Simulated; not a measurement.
## BeCo: the effect of target pressure

BeCo:

```
Co Be
1.0
     2.60600    0.00000    0.00000
     0.00000    2.60600    0.00000
     0.00000    0.00000    2.60600
Co Be
1 1
Direct
  0.50000 0.50000 0.50000
  0.00000 0.00000 0.00000
```

Alike in all runs:

- Program: an electronic-structure code
- Task: relaxation of cell and atoms
- Functional: PBEsol
- Potentials or basis: built-in PAW
- Cutoff: 420 eV (not typed: the program's choice for these potentials)
- k mesh: 10 × 10 × 10
- Occupations: fermi-dirac, width 0.05 eV
- Spin: collinear spin, ferromagnetic start
- Starting moments: [2.0, 0.0] μB

Each run relaxes the cell or the atoms first.

```csv
target pressure,relaxed volume (Å³/atom),moment (μB)
0 GPa,8.45,0.39
2 GPa,8.37,0.38
5 GPa,?,?
10 GPa,8.09,0.33
20 GPa,7.80,0.28
30 GPa,7.55,0.23
```

Problem. What does the run with target pressure 5 GPa give?

Solution. Relaxed volume 8.26 Å³/atom; moment 0.36 μB.

Worked out: In Murnaghan's law V^(-B') rises as a straight line in P. The other rows fit best with B' = 3.9, V0 = 8.45 Å³/atom and B0 = 213 GPa, which gives 8.26 Å³/atom at 5 GPa, against the run's 8.26. A straight line through the other rows of the moment, of slope -0.00536 μB per GPa, gives 0.36 μB, against the run's 0.36.

Caveats: the plane-wave basis is chosen anew once the cell has moved, so the energies of steps on either side of that aren't comparable; the PAW data sets come from PBE, with cores solved anew for the run's functional, which leaves a small shift of forces and pressure.

Run times: 6 timed runs behind this (PBEsol cell relaxation; inputs of 2 atoms) took 5.4 to 8.6 s of wall time each (median 7.6 s), on 2 threads of Intel Xeon 6975P-C (Granite Rapids). Launch command: `dft run input.yaml --threads 2 --pin off --max-ram 5632MiB --backend cpu --events-out ev --progress --plain --runs-dir out`. The hosts were shared, and the program was a development build.
